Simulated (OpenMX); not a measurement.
# Si2Mo (I4/mmm) in OpenMX: further runs

One crystal, Si2Mo, is run at these levels: PBE; tasks: band structure.

Program: OpenMX 3.8.5. These are calculated values, not measurements. Logs are shortened: lines on timing, memory, paths and dates and some standing lists are left out, and cuts for length are marked.

## (1) The structure

Symmetry: I4/mmm, No. 139, tetragonal system. The conventional cell has a = 3.200 Å, b = 3.200 Å, c = 7.861 Å, α = 90.00°, β = 90.00°, γ = 90.00°. Around Mo (site symmetry 4/mmm) lie 10 Si at 2.62 Å. Si (site symmetry 4mm) is surrounded by 5 Si at 2.61 to 2.63 Å and 5 Mo at 2.62 Å.

## (2) Band structure, PBE

Si2Mo.dat

```
System.CurrrentDirectory             ./
System.Name                          Si2Mo
DATA.PATH                            ./DFT_DATA13
level.of.stdout                      1
level.of.fileout                     1
Species.Number                       2
<Definition.of.Atomic.Species
  Mo  Mo7.0-s3p2d2f1         Mo_PBE13
  Si  Si7.0-s3p3d2           Si_PBE13
Definition.of.Atomic.Species>

Atoms.Number                         3
Atoms.SpeciesAndCoordinates.Unit     FRAC
<Atoms.SpeciesAndCoordinates
    1  Mo    0.0000000000    0.0000000000    0.0000000000   7.000  7.000
    2  Si    0.6670000000    0.6670000000    0.0000000000   2.000  2.000
    3  Si    0.3330000000    0.3330000000    0.0000000000   2.000  2.000
Atoms.SpeciesAndCoordinates>

Atoms.UnitVectors.Unit               Ang
<Atoms.UnitVectors
    -1.6000000000    1.6000000000    3.9305000000
     1.6000000000   -1.6000000000    3.9305000000
     1.6000000000    1.6000000000   -3.9305000000
Atoms.UnitVectors>

scf.XcType                           GGA-PBE
scf.SpinPolarization                 off
scf.ElectronicTemperature            580.226
scf.energycutoff                     400.0
scf.maxIter                          100
scf.EigenvalueSolver                 band
scf.Kgrid                            13 13 13
scf.Mixing.Type                      rmm-diisk
scf.Init.Mixing.Weight               0.05
scf.Min.Mixing.Weight                0.001
scf.Max.Mixing.Weight                0.3
scf.Mixing.History                   25
scf.Mixing.StartPulay                8
scf.criterion                        1.0e-8
scf.stress.tensor                    on
MD.Type                              nomd
Band.dispersion                      on
Band.Nkpath                          11
<Band.kpath
   19   0.000000  0.000000  0.000000    0.000000  0.000000  0.500000  G X
    4   0.000000  0.000000  0.500000   -0.082854  0.082854  0.500000  X Y
   11  -0.082854  0.082854  0.500000   -0.291427  0.291427  0.291427  Y S
   16  -0.291427  0.291427  0.291427    0.000000  0.000000  0.000000  S G
   11   0.000000  0.000000  0.000000    0.500000  0.500000 -0.500000  G Z
   11   0.500000  0.500000 -0.500000    0.291427  0.708573 -0.291427  Z S1
    6   0.291427  0.708573 -0.291427    0.000000  0.500000  0.000000  S1 N
   14   0.000000  0.500000  0.000000    0.250000  0.250000  0.250000  N P
    6   0.250000  0.250000  0.250000    0.500000  0.500000 -0.082854  P Y1
   16   0.500000  0.500000 -0.082854    0.500000  0.500000 -0.500000  Y1 Z
    6   0.000000  0.000000  0.500000    0.250000  0.250000  0.250000  X P
Band.kpath>
```

Potentials or basis: OpenMX 2013 PBE set, Mo7.0-s3p2d2f1, Si7.0-s3p3d2, grid cutoff 400 Ry.

Run with:

```console
openmx Si2Mo.dat -nt 1 > Si2Mo.std
```

Si2Mo.out:

```text
Required cutoff energy (Ryd) for 3D-grids = 400.0000
      Used cutoff energy (Ryd) for 3D-grids = 407.7529, 407.7529, 393.5135
  Num. of grids of a-, b-, and c-axes = 36, 36, 27

  Num.Grid1.    36
  Num.Grid2.    36
  Num.Grid3.    27

  Cell_Volume =    271.609067543940 (Bohr^3)
  GridVol     =      0.007762033252 (Bohr^3)
  Cell vectors (bohr) of the grid cell (gtv)
    gtv_a = -0.083987821715,  0.083987821715,  0.206321333281
    gtv_b =  0.083987821715, -0.083987821715,  0.206321333281
    gtv_c =  0.111983762286,  0.111983762286, -0.275095111041
    |gtv_a| =  0.238068059511
    |gtv_b| =  0.238068059511
    |gtv_c| =  0.317424079348

***********************************************************

***********************************************************
                  SCF history at MD= 1
***********************************************************

   SCF=   1  NormRD=  1.000000000000  Uele= -17.327392953270
   SCF=   2  NormRD=  1.114016710354  Uele= -17.296836411565
   SCF=   3  NormRD=  1.083876690222  Uele= -17.291532286688
   SCF=   4  NormRD=  0.731824100868  Uele= -17.234658334767
   SCF=   5  NormRD=  0.493516064168  Uele= -17.336187468499
   SCF=   6  NormRD=  0.336595881911  Uele= -17.385434814279
   SCF=   7  NormRD=  0.230321851276  Uele= -17.418301627348
   SCF=   8  NormRD=  0.158210744726  Uele= -17.439175396981
   SCF=   9  NormRD=  0.010657668581  Uele= -17.480226269754
   SCF=  10  NormRD=  0.004790749151  Uele= -17.475322112550
   SCF=  11  NormRD=  0.001138030674  Uele= -17.478321176443
   SCF=  12  NormRD=  0.000141114962  Uele= -17.477729052822
   SCF=  13  NormRD=  0.000011834300  Uele= -17.477771635247
   SCF=  14  NormRD=  0.000001382779  Uele= -17.477767458331
   SCF=  15  NormRD=  0.000000271383  Uele= -17.477766806549
   SCF=  16  NormRD=  0.000000045992  Uele= -17.477766706701
   SCF=  17  NormRD=  0.000000002746  Uele= -17.477766687009
   SCF=  18  NormRD=  0.000000000475  Uele= -17.477766685723

***********************************************************
        Total energy (Hartree) at MD = 1
***********************************************************

  Uele.        -17.477766685723

  Ukin.         25.708877630356
  UH0.       -1117.038348747095
  UH1.           0.057101090608
  Una.         -32.571179819455
  Unl.           3.764773392749
  Uxc0.         -6.609751867358
  Uxc1.         -6.609751867358
  Ucore.      1055.041573822787
  Uhub.          0.000000000000
  Ucs.           0.000000000000
  Uzs.           0.000000000000
  Uzo.           0.000000000000
  Uef.           0.000000000000
  UvdW           0.000000000000
  Utot.        -78.256706364766

  Note:
[... 19 lines left out ...]
  (see also PRB 72, 045121(2005) for the energy contributions)

  Chemical potential (Hartree)      -0.127879655097

***********************************************************
           Eigenvalues (Hartree) of SCF KS-eq.
***********************************************************

   Chemical Potential (Hatree) =  -0.12787965509665
   Number of States            =  21.99999999999999
   Eigenvalues
              Up-spin           Down-spin

   kloop=0
   k1=  -0.46154 k2=  -0.46154 k3=  -0.46154

    1   -2.35614868105849  -2.35614868105849
    2   -1.41250260524895  -1.41250260524895
    3   -1.40848425138711  -1.40848425138711
    4   -1.40847885991431  -1.40847885991431
    5   -0.55628643801938  -0.55628643801938
    6   -0.48814552129370  -0.48814552129370
[... 10 lines left out ...]
   17    0.13516576664510   0.13516576664510
   18    0.16794719628631   0.16794719628631
   [... 52 higher levels ...]
[... 4 lines left out ...]
    1   -2.35596345437299  -2.35596345437299
    2   -1.41205666693158  -1.41205666693158
    3   -1.40979817452673  -1.40979817452673
    4   -1.40971496754243  -1.40971496754243
    5   -0.54184915536354  -0.54184915536354
    6   -0.46979300247606  -0.46979300247606
[... 10 lines left out ...]
   17    0.13283913950036   0.13283913950036
   18    0.15353265460711   0.15353265460711
   [... 52 higher levels ...]

   [... 1096 further k-points ...]

   kloop=1098
   k1=   0.00000 k2=  -0.00000 k3=   0.00000

    1   -2.35629825178436  -2.35629825178436
    2   -1.41181983622909  -1.41181983622909
    3   -1.40786752793419  -1.40786752793419
    4   -1.40783266439291  -1.40783266439291
    5   -0.62506374690190  -0.62506374690190
    6   -0.36371293979675  -0.36371293979675
[... 10 lines left out ...]
   17    0.05613651423916   0.05613651423916
   18    0.05625447403911   0.05625447403911
   [... 52 higher levels ...]

***********************************************************
                   Mulliken populations
***********************************************************

  Total spin moment (muB)   0.000000000

                    Up spin      Down spin     Sum           Diff
      1   Mo      7.267818588  7.267818588  14.535637176   0.000000000
      2   Si      1.866090706  1.866090706   3.732181412   0.000000000
      3   Si      1.866090706  1.866090706   3.732181412   0.000000000

 Sum of MulP: up   =    11.00000 down          =    11.00000
              total=    22.00000 ideal(neutral)=    22.00000

  Decomposed Mulliken populations

    1   Mo          Up spin      Down spin     Sum           Diff
            multiple
  s           0    1.004713104  1.004713104   2.009426208   0.000000000
   sum over m      1.004713104  1.004713104   2.009426208   0.000000000
  s           1    0.320829950  0.320829950   0.641659900   0.000000000
   sum over m      0.320829950  0.320829950   0.641659900   0.000000000
  s           2   -0.009808319 -0.009808319  -0.019616639   0.000000000
   sum over m     -0.009808319 -0.009808319  -0.019616639   0.000000000
   sum over m+mul  1.315734735  1.315734735   2.631469469   0.000000000
  px          0    0.996832237  0.996832237   1.993664475   0.000000000
  py          0    0.996832238  0.996832238   1.993664475   0.000000000
  pz          0    0.996568560  0.996568560   1.993137119   0.000000000
   sum over m      2.990233035  2.990233035   5.980466069   0.000000000
  px          1    0.113823810  0.113823810   0.227647621   0.000000000
  py          1    0.113823803  0.113823803   0.227647606   0.000000000
  pz          1    0.110557832  0.110557832   0.221115664   0.000000000
   sum over m      0.338205446  0.338205446   0.676410891   0.000000000
   sum over m+mul  3.328438480  3.328438480   6.656876960   0.000000000
  d3z^2-r^2   0    0.466022759  0.466022759   0.932045519   0.000000000
  dx^2-y^2    0    0.425594210  0.425594210   0.851188421   0.000000000
  dxy         0    0.566803892  0.566803892   1.133607783   0.000000000
  dxz         0    0.566523368  0.566523368   1.133046736   0.000000000
  dyz         0    0.566523367  0.566523367   1.133046734   0.000000000
   sum over m      2.591467597  2.591467597   5.182935193   0.000000000
  d3z^2-r^2   1   -0.006965924 -0.006965924  -0.013931847   0.000000000
  dx^2-y^2    1   -0.017096183 -0.017096183  -0.034192365   0.000000000
  dxy         1   -0.003492739 -0.003492739  -0.006985478   0.000000000
  dxz         1   -0.002998899 -0.002998899  -0.005997797   0.000000000
  dyz         1   -0.002998899 -0.002998899  -0.005997797   0.000000000
   sum over m     -0.033552643 -0.033552643  -0.067105285   0.000000000
   sum over m+mul  2.557914954  2.557914954   5.115829908   0.000000000
  f5z^2-3r^2  0    0.013185339  0.013185339   0.026370677   0.000000000
  f5xz^2-xr^2 0    0.008002626  0.008002626   0.016005251   0.000000000
  f5yz^2-yr^2 0    0.008002627  0.008002627   0.016005254   0.000000000
  fzx^2-zy^2  0    0.008064409  0.008064409   0.016128817   0.000000000
  fxyz        0    0.010607198  0.010607198   0.021214396   0.000000000
  fx^3-3*xy^2 0    0.008934110  0.008934110   0.017868220   0.000000000
  f3yx^2-y^3  0    0.008934111  0.008934111   0.017868223   0.000000000
   sum over m      0.065730419  0.065730419   0.131460838   0.000000000
   sum over m+mul  0.065730419  0.065730419   0.131460838   0.000000000

    2   Si          Up spin      Down spin     Sum           Diff
            multiple
  s           0    0.582741196  0.582741196   1.165482392   0.000000000
   sum over m      0.582741196  0.582741196   1.165482392   0.000000000
  s           1    0.000686568  0.000686568   0.001373137   0.000000000
   sum over m      0.000686568  0.000686568   0.001373137   0.000000000
  s           2    0.000281147  0.000281147   0.000562294   0.000000000
   sum over m      0.000281147  0.000281147   0.000562294   0.000000000
   sum over m+mul  0.583708911  0.583708911   1.167417823   0.000000000
  px          0    0.340407080  0.340407080   0.680814161   0.000000000
  py          0    0.340407085  0.340407085   0.680814170   0.000000000
  pz          0    0.346374164  0.346374164   0.692748328   0.000000000
   sum over m      1.027188330  1.027188330   2.054376659   0.000000000
  px          1    0.002377901  0.002377901   0.004755801   0.000000000
  py          1    0.002377904  0.002377904   0.004755808   0.000000000
  pz          1   -0.000912168 -0.000912168  -0.001824336   0.000000000
   sum over m      0.003843637  0.003843637   0.007687274   0.000000000
  px          2    0.003756748  0.003756748   0.007513496   0.000000000
  py          2    0.003756748  0.003756748   0.007513497   0.000000000
  pz          2    0.002983886  0.002983886   0.005967772   0.000000000
   sum over m      0.010497382  0.010497382   0.020994764   0.000000000
   sum over m+mul  1.041529349  1.041529349   2.083058697   0.000000000
  d3z^2-r^2   0    0.042963122  0.042963122   0.085926244   0.000000000
  dx^2-y^2    0    0.034411224  0.034411224   0.068822449   0.000000000
  dxy         0    0.055989687  0.055989687   0.111979373   0.000000000
  dxz         0    0.046439190  0.046439190   0.092878380   0.000000000
  dyz         0    0.046439190  0.046439190   0.092878380   0.000000000
[... 22 lines left out ...]
  px          1    0.002377901  0.002377901   0.004755801   0.000000000
  py          1    0.002377904  0.002377904   0.004755808   0.000000000
  pz          1   -0.000912168 -0.000912168  -0.001824336   0.000000000
   sum over m      0.003843637  0.003843637   0.007687274   0.000000000
  px          2    0.003756748  0.003756748   0.007513496   0.000000000
  py          2    0.003756748  0.003756748   0.007513497   0.000000000
  pz          2    0.002983886  0.002983886   0.005967772   0.000000000
   sum over m      0.010497382  0.010497382   0.020994764   0.000000000
   sum over m+mul  1.041529349  1.041529349   2.083058697   0.000000000
  d3z^2-r^2   0    0.042963122  0.042963122   0.085926244   0.000000000
  dx^2-y^2    0    0.034411224  0.034411224   0.068822449   0.000000000
  dxy         0    0.055989687  0.055989687   0.111979373   0.000000000
  dxz         0    0.046439190  0.046439190   0.092878380   0.000000000
  dyz         0    0.046439190  0.046439190   0.092878380   0.000000000
   sum over m      0.226242413  0.226242413   0.452484825   0.000000000
  d3z^2-r^2   1    0.002025410  0.002025410   0.004050820   0.000000000
  dx^2-y^2    1    0.004452761  0.004452761   0.008905523   0.000000000
  dxy         1    0.000777246  0.000777246   0.001554493   0.000000000
  dxz         1    0.003677308  0.003677308   0.007354616   0.000000000
  dyz         1    0.003677308  0.003677308   0.007354615   0.000000000
   sum over m      0.014610033  0.014610033   0.029220067   0.000000000
   sum over m+mul  0.240852446  0.240852446   0.481704892   0.000000000

***********************************************************
       xyz-coordinates (Ang) and forces (Hartree/Bohr)
***********************************************************

<coordinates.forces
  3
    1    Mo     0.00000   0.00000   0.00000  -0.000000000252 -0.000000000000 -0.000000000000
    2    Si    -0.00000   0.00000   5.24329  -0.000338457037 -0.000338306672 -0.005204741115
    3    Si    -0.00000   0.00000   2.61771   0.000338457290  0.000338306672  0.005204741116
coordinates.forces>

***********************************************************
       Fractional coordinates of the final structure
***********************************************************

     1     Mo     0.00000000000000   0.00000000000000   0.00000000000000
     2     Si     0.66700000000000   0.66700000000000  -0.00000000000000
     3     Si     0.33300000000000   0.33300000000000  -0.00000000000000
```

It took 26 min on 1 thread of Intel Xeon at 2.50GHz (Skylake/Cascade Lake), shared host; peak memory 0.8 GiB.

What came out:

```
Free energy             : -2129.4755 eV
Pressure                : 3.3 GPa
Largest force           : 0.269 eV/Å
Band gap along the path : none (metal or under the smearing width)
Mulliken charges        : Mo -0.54; Si +0.27 e
```

Forces in eV/Å, atoms in the order of the input:
```
Mo   0.000  0.000  0.000
Si  -0.017 -0.017 -0.268
Si   0.017  0.017  0.268
```

Levels at the corners of the path, in eV from the Fermi level:
| point | band 9 | band 10 | band 11 | band 12 | band 13 | band 14 |
| --- | --- | --- | --- | --- | --- | --- |
| Γ | -2.67 | -2.66 | 0.41 | 3.08 | 3.12 | 3.59 |
| X | -4.55 | -3.08 | -1.21 | 2.31 | 2.68 | 2.95 |
| Y | -3.95 | -2.96 | -1.78 | 1.76 | 1.91 | 2.56 |
| S | -2.44 | -2.35 | -0.43 | 1.48 | 3.07 | 3.52 |
| Γ | -2.67 | -2.66 | 0.41 | 3.08 | 3.12 | 3.59 |
| Z | -0.59 | -0.59 | -0.55 | -0.55 | 0.54 | 4.62 |
| S1 | -2.44 | -2.35 | -0.43 | 1.48 | 3.07 | 3.52 |
| N | -2.65 | -2.54 | -0.53 | 2.25 | 2.99 | 4.03 |
| P | -2.85 | -2.10 | -2.10 | 0.18 | 2.30 | 3.99 |
| Y1 | -3.95 | -2.96 | -1.78 | 1.76 | 1.91 | 2.56 |
| Z|X | -0.59 | -0.59 | -0.55 | -0.55 | 0.54 | 4.62 |
| P | -2.85 | -2.10 | -2.10 | 0.18 | 2.30 | 3.99 |

Caveat: Mulliken charges move with the basis; the basis of atomic orbitals isn't converged, which shifts pressures, moduli and gaps.

(Part 1 of 2 ends here.)
